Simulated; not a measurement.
Runs of the program on Al2O3. Symmetry: Pnnm, No. 58, orthorhombic system. Conventional cell: a = 4.614 Å, b = 9.563 Å, c = 3.120 Å, α = 90.00°, β = 90.00°, γ = 90.00°. Al (site symmetry m) is surrounded by 4 O at 1.68 to 1.82 Å. O (site symmetry 2/m) is surrounded by 2 Al at 1.68 Å. Around O (site symmetry m) lie 3 Al at 1.82 Å. Measurements of this composition are mostly on another form, of space group No. 167.

```tsv
task	level	cell	k mesh	smearing	points for each segment of the path	target pressure (GPa)	gap on the mesh (eV)	pressure (GPa)	relaxed volume (Å³/atom)	largest force (eV/Å)
relaxation of cell and atoms	PBE	relaxed	6 × 3 × 9	fermi-dirac 0.05 eV	-	-	(a)	0.0	13.84	-
band structure	PBE	as given	6 × 3 × 9	fermi-dirac 0.05 eV	10	-	3.52	0.0	-	0.19
single point	PBE	as given	6 × 3 × 9	gaussian 0.011 eV	-	-	3.52	0.0	-	0.19
relaxation of cell and atoms	LDA	relaxed	6 × 3 × 9	fermi-dirac 0.05 eV	-	-	3.48	0.0	(b)	0.01
relaxation of cell and atoms	LDA	relaxed to 30 GPa	5 × 3 × 7	fermi-dirac 0.05 eV	-	30	4.82	30.0	-	-
```

Alike in all rows: potentials or basis built-in PAW; no spin polarisation; cutoff (eV) 420.

Task: Estimate the missing entries.

Result: (a) 3.41; (b) 13.08.

Caveats: odd divisions of the mesh miss points on the zone boundary, where band edges often lie, so the gap on the mesh can be too wide (some runs); the plane-wave basis is chosen anew once the cell has moved, so the energies of steps on either side of that aren't comparable (some runs); the PAW data sets come from PBE, with cores solved anew for the run's functional, which leaves a small shift of forces and pressure (some runs); the volume moved by over 15 % (some runs).

A k mesh can miss the band edges.

Wall times with 10 atoms in the input: PBE single point, 2.4 s; PBE band structure, 8.2 s; LDA cell relaxation (2 runs), 29 to 85 s each; PBE cell relaxation, 67 s. They ran on 4 threads of Arm Neoverse V2 or Intel Xeon at 2.5 GHz (Skylake/Cascade Lake). Launch command: `dft run input.yaml --threads 4 --pin off --max-ram 11264MiB --backend cpu --events-out ev --progress --plain --runs-dir out`. This isn't a like-for-like benchmark. The hosts were shared, so the times are rough. The program was a development build.
